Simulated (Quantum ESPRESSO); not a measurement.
**ZrN under changes of volume**

One of the cells (12.167 Å³/atom); the others are scaled copies at fixed shape and fractional positions:

```
Zr N
1.0
     0.00000    2.30000    2.30000
     2.30000    0.00000    2.30000
     2.30000    2.30000    0.00000
Zr N
1 1
Direct
  0.50000 0.50000 0.50000
  0.00000 0.00000 0.00000
```

* Program: Quantum ESPRESSO 7.5
* Functional: PBE
* Dispersion: D3(BJ)
* Potentials or basis: PseudoDojo 0.4.1 SR PBE standard
* Cutoff: 1143 eV
* Density cutoff: 4572 eV
* k mesh: 10 × 10 × 10
* Occupations: fermi-dirac, width 0.05 eV
* Spin: no spin polarisation

```tsv
volume (Å³/atom)	energy over the lowest point (meV/atom)	pressure (GPa)
11.437	?	?
11.680	3.55	5.2
11.924	0.00	-0.4
12.167	4.50	-5.4
12.410	16.18	-9.9
12.654	34.33	-13.9
12.897	58.27	-17.5
```

What does the run at 11.437 Å³/atom give?

Energy over the lowest point 16.03 meV/atom; pressure 11.4 GPa.

Worked out: A Birch-Murnaghan fit of order 3 (a polynomial in V^(-2/3)) to the other rows has its minimum at 11.90 Å³/atom with B0 = V·E''(V) = 260 GPa and B' = 4.3. It gives 15.99 meV/atom at 11.437 Å³/atom, against the run's 16.03, and -dE/dV = 11.4 GPa, against 11.4.

Energies are extrapolated to zero smearing.

Caveats: pairwise dispersion overbinds metals, which lowers pressure and volume.

Timing: 7 timed runs behind this (PBE+D3(BJ) single point; inputs of 2 atoms) took 20 to 26 s of wall time each (median 23 s), on one thread of Arm Neoverse V2. Launch command: `OMP_NUM_THREADS=1 pw.x -in pw.in > pw.out`. The hosts were shared with other jobs, which can slow a run.
